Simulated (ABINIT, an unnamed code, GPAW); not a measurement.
## Cost and result for the band gap of SiO2

Space group P3_121 (No. 152). a = 4.915 Å, b = 4.915 Å, c = 5.431 Å, α = 90.00°, β = 90.00°, γ = 120.00°
```json
{"atom": "Si", "site": "3a", "symmetry": ".2.", "x": "0.4689", "y": "0.0000", "z": "0.3333"}
{"atom": "O", "site": "6c", "symmetry": "1", "x": "0.8558", "y": "0.5866", "z": "0.8818"}
```

The cell comes from a database or a generator and needn't be the stable form of this composition.

```tsv
rung	level	program and potentials	cutoff (eV)	k mesh	core time	chip	band gap (eV)	notes
GGA	PBE	unnamed code, PseudoDojo standard (PBE files)	1143	6 × 6 × 5	2.1 min	Arm Neoverse V2	5.99	-
LDA	LDA	ABINIT, JTH PAW LDA v2.0	626	6 × 6 × 5	-	AMD EPYC 9R45 Zen 5	5.68	-
GGA	PBE	GPAW, GPAW PAW data sets (gpaw-data 1.2.1)	800	4 × 4 × 4	-	Arm Neoverse V2	5.99	from the band path
LDA	LDA	GPAW, the program's PAW data sets (release 1.2.1) made for this functional	800	4 × 4 × 4	-	Arm Neoverse V1	(a)	from the band path
GGA	PBEsol	ABINIT, JTH PAW PBE v2.0	626	6 × 6 × 5	-	Arm Neoverse V2	5.81	potentials made for PBE
meta-GGA	r2SCAN	GPAW, GPAW PAW data sets (gpaw-data 1.2.1)	800	4 × 4 × 4	-	Arm Neoverse V2	6.68	potentials made for PBE; from the band path
```

Times are single runs on shared hosts, so they are rough; meshes, cutoffs and the tasks' sizes weigh on the time. Task: band structure. All rows: no spin polarisation. Gaps are the least found on the k mesh or the band path, and a mesh can miss the band edges. Meshes differ between rows, which moves values too. All levels ran on this one cell, unrelaxed unless noted. Meshes are those of the run's cell of 9 atoms unless a note names another. Runs on faulty files, with rough fits or with known faults for this quantity aren't shown. No row holds spin-orbit coupling.

Question: Estimate the value left out from the other rows.

Answer: (a) 5.75 eV.
